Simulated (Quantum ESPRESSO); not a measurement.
MnSe:

```
Se Mn
1.0
     0.00000    2.73429    2.73429
     2.73429    0.00000    2.73429
     2.73429    2.73429    0.00000
Se Mn
1 1
Direct
  0.50000 0.50000 0.50000
  0.00000 0.00000 0.00000
```

The cell is a database's computed one.

* Program: Quantum ESPRESSO 7.5
* Task: single point
* Functional: PBEsol
* Potentials or basis: GBRV 1.5 PBEsol
* Cutoff: 612 eV
* Density cutoff: 4898 eV
* k mesh: 8 × 8 × 8
* Occupations: fermi-dirac, width 0.05 eV
* Spin: collinear spin, ferromagnetic start
* Starting moments: [0.0, 4.0] μB

On this cell: pressure -6.2 GPa; largest force zero by symmetry; net moment 4.70 μB per cell; site moments Se +0.10; Mn +4.27 μB; band gap on the k mesh none (metal or under the smearing width).

The same run follows on a disturbed copy (atoms moved at random, drawn with an rms of 0.05 Å):

```xyz
2
Lattice="0.0000 2.7343 2.7343 2.7343 0.0000 2.7343 2.7343 2.7343 0.0000" Properties=species:S:1:pos:R:3 pbc="T T T"
Se    2.7714    2.7681    2.6930
Mn   -0.0101   -0.0433    0.0388
```

What changes?

The energy (extrapolated to zero smearing) moves by +7.3 meV/atom; pressure -5.8 GPa; largest force 0.241 eV/Å; net moment 4.71 μB per cell; site moments Se +0.10; Mn +4.23 μB; band gap on the k mesh none (metal or under the smearing width).

Forces in eV/Å, atoms in the order of the input:
```
Se  -0.092 -0.154  0.161
Mn   0.092  0.154 -0.161
```

Stress tensor (GPa, compression positive):
```
-6.01 -0.01  0.01
-0.01 -5.70  0.02
 0.01  0.02 -5.66
```

Caveats: a cell with one magnetic atom can't hold antiferromagnetic order, which such compounds often take; semilocal functionals often make such compounds metallic where correlation or magnetic order opens a gap, which also shifts bond lengths.

Time and hardware: of two timed runs behind this (PBEsol single point; inputs of 2 atoms), the shorter took 21 s of wall time and the longer 2 min, on 2 MPI ranks of Arm Neoverse V2 or Intel Xeon Platinum 8488C (Sapphire Rapids). Launch command of the longer: `OMP_NUM_THREADS=1 mpirun -n 2 pw.x -nk 2 -in pw.in > pw.out`. The hosts were shared, so the times are rough.
